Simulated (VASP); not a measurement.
# RbCl (Fm-3m) in VASP: notebook, part 2 of 2

VASP 6.6.1. Earlier steps stand in the parts before.

## Step 4: Relaxation of the atoms, PBEsol (a relaxed cell with its volume scaled by 1.04)

The input, INCAR:

```
SYSTEM = RbCl
  ALGO = Fast
  EDIFF = 1E-7
  EDIFFG = -0.01
  ENCUT = 600
  GGA = PS
  IBRION = 2
  ISIF = 2
  ISMEAR = 0
  LASPH = .True.
  LCHARG = .False.
  LREAL = .False.
  LWAVE = .False.
  NELM = 80
  NSW = 40
  PREC = Accurate
  SIGMA = 0.03
```

The input, KPOINTS:

```
k-points
0
Gamma
  8 8 8
  0 0 0
```

The input, POSCAR:

```
RbCl                                    
1.0
    0.0000000000      3.3170838881      3.3170838881
    3.3170838881      0.0000000000      3.3170838881
    3.3170838881      3.3170838881      0.0000000000
  Rb              Cl            
     1     1
Direct
     0.0000000000000000    0.0000000000000000    0.0000000000000000
     0.5000000000000000    0.5000000000000000    0.5000000000000000
```

Potentials or basis: VASP PAW PBE potentials, release 64 (Rb_sv, Cl).

The run is started by

```console
$ cat potpaw_PBE.64/Rb_sv/POTCAR potpaw_PBE.64/Cl/POTCAR > POTCAR
$ mpirun -np 1 vasp_std > vasp.out
```

OUTCAR:

```text
SYSTEM = RbCl
   EDIFF = 1E-7
   EDIFFG = -0.01
   ENCUT = 600
   GGA = PS
   IBRION = 2
   ISIF = 2
   ISMEAR = 0
   LASPH = .True.
   LREAL = .False.
   NELM = 80
   NSW = 40
   PREC = Accurate

 ion  position               nearest neighbor table
   1  0.000  0.000  0.000-   2 3.32   2 3.32   2 3.32   2 3.32   2 3.32   2 3.32
   2  0.500  0.500  0.500-   1 3.32   1 3.32   1 3.32   1 3.32   1 3.32   1 3.32

  LATTYP: Found a face centered cubic cell.
[... 556 lines left out ...]

  FORCE on cell =-STRESS in cart. coord.  units (eV):
  Direction    XX          YY          ZZ          XY          YZ          ZX
  --------------------------------------------------------------------------------------
  -------------------------------------------------------------------------------------
  Total       -0.2622558     -0.2622558     -0.2622558      0.0000000      0.0000000     -0.0000000
  in kB       -5.7562058     -5.7562058     -5.7562058      0.0000000      0.0000000     -0.0000000
  external PRESSURE =      -5.7562058 kB  Pullay stress =       0.0000000 kB

 VOLUME and BASIS-vectors are now :
 -----------------------------------------------------------------------------
  energy-cutoff  :      600.00
  volume of cell :       73.00
      direct lattice vectors                 reciprocal lattice vectors
     0.000000000  3.317083888  3.317083888    -0.150734807  0.150734807  0.150734807
     3.317083888  0.000000000  3.317083888     0.150734807 -0.150734807  0.150734807
     3.317083888  3.317083888  0.000000000     0.150734807  0.150734807 -0.150734807

 POSITION                                       TOTAL-FORCE (eV/Angst)
 -----------------------------------------------------------------------------------
      0.00000      0.00000      0.00000        -0.000000     -0.000000     -0.000000
      3.31708      3.31708      3.31708         0.000000      0.000000      0.000000
 -----------------------------------------------------------------------------------
    total drift:                                0.000000     -0.000000      0.000000

  FREE ENERGIE OF THE ION-ELECTRON SYSTEM (eV)
  ---------------------------------------------------
  free  energy   TOTEN  =        -6.8895002414 eV

  energy  without entropy=       -6.8895002414  energy(sigma->0) =       -6.88950024

 reached required accuracy - stopping structural energy minimisation
```

CONTCAR:

```text
RbCl
   1.00000000000000
     0.0000000000000000    3.3170838881000000    3.3170838881000000
     3.3170838881000000    0.0000000000000000    3.3170838881000000
     3.3170838881000000    3.3170838881000000    0.0000000000000000
  Rb              Cl
     1     1
Direct
     0.0000000000000000    0.0000000000000000    0.0000000000000000
     0.5000000000000000    0.5000000000000000    0.5000000000000000

  0.00000000E+00  0.00000000E+00  0.00000000E+00
  0.00000000E+00  0.00000000E+00  0.00000000E+00
```

Run time: 22 s. Hardware: 1 thread of Intel Xeon 6975P-C (Granite Rapids), shared host; peak memory 0.24 GiB.

Results:

```
Free energy             : -6.8895 eV
Pressure after relaxing : -0.6 GPa
Band gap on the k mesh  : 4.78 eV, direct
```

Final structure:
```cif
data_structure
_symmetry_space_group_name_H-M 'P 1'
_symmetry_Int_Tables_number 1
_cell_length_a 4.6911
_cell_length_b 4.6911
_cell_length_c 4.6911
_cell_angle_alpha 60.000
_cell_angle_beta 60.000
_cell_angle_gamma 60.000
_cell_volume 73.00
loop_
_atom_site_label
_atom_site_type_symbol
_atom_site_fract_x
_atom_site_fract_y
_atom_site_fract_z
_atom_site_occupancy
Rb1 Rb 0.00000 0.00000 0.00000 1
Cl1 Cl 0.50000 0.50000 0.50000 1
```

Caveat: the relaxation stopped at its first step, so nothing moved; the PAW data sets were made with another functional, which shifts forces and pressure a little.

## Step 5: Relaxation of the atoms, PBEsol (a relaxed cell with its volume scaled by 1.06)

INCAR is that of step 4.

KPOINTS is that of step 4.

The input, POSCAR:

```
RbCl                                    
1.0
    0.0000000000      3.3382123806      3.3382123806
    3.3382123806      0.0000000000      3.3382123806
    3.3382123806      3.3382123806      0.0000000000
  Rb              Cl            
     1     1
Direct
     0.0000000000000000    0.0000000000000000    0.0000000000000000
     0.5000000000000000    0.5000000000000000    0.5000000000000000
```

Potentials or basis: VASP PAW PBE potentials, release 64 (Rb_sv, Cl).

The run is started by

```console
$ cat potpaw_PBE.64/Rb_sv/POTCAR potpaw_PBE.64/Cl/POTCAR > POTCAR
$ mpirun -np 1 vasp_std > vasp.out
```

OUTCAR:

```text
SYSTEM = RbCl
   EDIFF = 1E-7
   EDIFFG = -0.01
   ENCUT = 600
   GGA = PS
   IBRION = 2
   ISIF = 2
   ISMEAR = 0
   LASPH = .True.
   LREAL = .False.
   NELM = 80
   NSW = 40
   PREC = Accurate

 ion  position               nearest neighbor table
   1  0.000  0.000  0.000-   2 3.34   2 3.34   2 3.34   2 3.34   2 3.34   2 3.34
   2  0.500  0.500  0.500-   1 3.34   1 3.34   1 3.34   1 3.34   1 3.34   1 3.34

  LATTYP: Found a face centered cubic cell.
 ALAT       =     6.6764247612

  Lattice vectors:

 A1 = (   0.0000000000,   3.3382123806,   3.3382123806)
 A2 = (   3.3382123806,   0.0000000000,   3.3382123806)
 A3 = (   3.3382123806,   3.3382123806,   0.0000000000)

Analysis of symmetry for initial positions (statically):
=====================================================================
 Subroutine PRICEL returns:
 Original cell was already a primitive cell.

 Routine SETGRP: Setting up the symmetry group for a
 face centered cubic supercell.

 Subroutine GETGRP returns: Found 48 space group operations
[... 181 lines left out ...]
      4     -10.1441      2.00000
      5     -10.1441      2.00000
      6      -2.1034      2.00000
      7      -2.1034      2.00000
      8      -2.1034      2.00000
      9       2.6202      0.00000
     10       5.7794      0.00000
     11       5.7794      0.00000
     12       5.7796      0.00000
[... 331 lines left out ...]
 k-point    24 :      -0.3750    0.2500    0.1250
  band No.  band energies     occupation
      1     -26.0700      2.00000
      2     -14.0509      2.00000
      3     -10.2296      2.00000
      4     -10.2198      2.00000
      5     -10.1401      2.00000
      6      -2.7264      2.00000
      7      -2.3816      2.00000
      8      -2.3809      2.00000
      9       5.3970      0.00000
     10       5.5339      0.00000
     11       7.3597      0.00000
     12       7.5267      0.00000

 [... further k-points ...]

------------------------ aborting loop because EDIFF is reached ----------------------------------------

  FORCE on cell =-STRESS in cart. coord.  units (eV):
  Direction    XX          YY          ZZ          XY          YZ          ZX
  --------------------------------------------------------------------------------------
  -------------------------------------------------------------------------------------
  Total       -0.3813751     -0.3813751     -0.3813751     -0.0000000      0.0000000     -0.0000000
  in kB       -8.2127955     -8.2127955     -8.2127955     -0.0000000      0.0000000     -0.0000000
  external PRESSURE =      -8.2127955 kB  Pullay stress =       0.0000000 kB

 VOLUME and BASIS-vectors are now :
 -----------------------------------------------------------------------------
  energy-cutoff  :      600.00
  volume of cell :       74.40
      direct lattice vectors                 reciprocal lattice vectors
     0.000000000  3.338212381  3.338212381    -0.149780764  0.149780764  0.149780764
     3.338212381  0.000000000  3.338212381     0.149780764 -0.149780764  0.149780764
     3.338212381  3.338212381  0.000000000     0.149780764  0.149780764 -0.149780764

 POSITION                                       TOTAL-FORCE (eV/Angst)
 -----------------------------------------------------------------------------------
      0.00000      0.00000      0.00000        -0.000000      0.000000      0.000000
      3.33821      3.33821      3.33821         0.000000     -0.000000     -0.000000
 -----------------------------------------------------------------------------------
    total drift:                                0.000000     -0.000000      0.000000

  FREE ENERGIE OF THE ION-ELECTRON SYSTEM (eV)
  ---------------------------------------------------
  free  energy   TOTEN  =        -6.8833953168 eV

  energy  without entropy=       -6.8833953168  energy(sigma->0) =       -6.88339532

 reached required accuracy - stopping structural energy minimisation
```

OSZICAR:

```text
N       E                     dE             d eps       ncg     rms          rms(c)
DAV:   1     0.989328715700E+02    0.98933E+02   -0.74153E+03   696   0.129E+03
DAV:   2    -0.551015743560E+00   -0.99484E+02   -0.93983E+02  1072   0.204E+02
DAV:   3    -0.706446917371E+01   -0.65135E+01   -0.64829E+01   852   0.593E+01
DAV:   4    -0.720431450247E+01   -0.13985E+00   -0.13972E+00  1100   0.875E+00
[... 11 lines left out ...]
RMM:  16    -0.688339424016E+01   -0.46295E-06   -0.10175E-05   807   0.153E-02    0.255E-03
RMM:  17    -0.688339493063E+01   -0.69047E-06   -0.49645E-06   815   0.992E-03    0.804E-04
RMM:  18    -0.688339514888E+01   -0.21824E-06   -0.16805E-06   715   0.594E-03    0.970E-04
RMM:  19    -0.688339537369E+01   -0.22481E-06   -0.91375E-07   681   0.445E-03    0.173E-03
RMM:  20    -0.688339531677E+01    0.56918E-07   -0.54662E-07   650   0.376E-03
   1 F= -.68833953E+01 E0= -.68833953E+01  d E =-.688340E+01
```

It took 22 s on 1 thread of Intel Xeon 6975P-C (Granite Rapids), shared host; peak memory 0.25 GiB.

What came out:

```
Free energy             : -6.8834 eV
Pressure after relaxing : -0.8 GPa
Band gap on the k mesh  : 4.72 eV, direct
```

Final structure:
```cif
data_structure
_symmetry_space_group_name_H-M 'P 1'
_symmetry_Int_Tables_number 1
_cell_length_a 4.7209
_cell_length_b 4.7209
_cell_length_c 4.7209
_cell_angle_alpha 60.000
_cell_angle_beta 60.000
_cell_angle_gamma 60.000
_cell_volume 74.40
loop_
_atom_site_label
_atom_site_type_symbol
_atom_site_fract_x
_atom_site_fract_y
_atom_site_fract_z
_atom_site_occupancy
Rb1 Rb 0.00000 0.00000 0.00000 1
Cl1 Cl 0.50000 0.50000 0.50000 1
```

Caveat: the relaxation stopped at its first step, so nothing moved; the PAW data sets were made with another functional, which shifts forces and pressure a little. A k mesh can miss the band edges.

## Step 6: The runs side by side

| cell | gap on the mesh (eV) | pressure (GPa) |
| --- | --- | --- |
| atoms relaxed | 4.89 | 0.0 |
| atoms relaxed from: a relaxed cell with its volume scaled by 1.02 | 4.83 | -0.3 |
| atoms relaxed from: a relaxed cell with its volume scaled by 1.04 | 4.78 | -0.6 |
| atoms relaxed from: a relaxed cell with its volume scaled by 1.06 | 4.72 | -0.8 |

Alike in all rows: task relaxation of the atoms; level PBEsol; potentials or basis VASP PAW PBE potentials, release 64 (Rb_sv, Cl); no spin polarisation; k mesh 8 × 8 × 8; cutoff (eV) 600; smearing gaussian 0.03 eV.

Caveats: the relaxation stopped at its first step, so nothing moved; the PAW data sets were made with another functional, which shifts forces and pressure a little.

Total energies depend on the potentials used, so only differences within one code and one set of settings carry meaning.
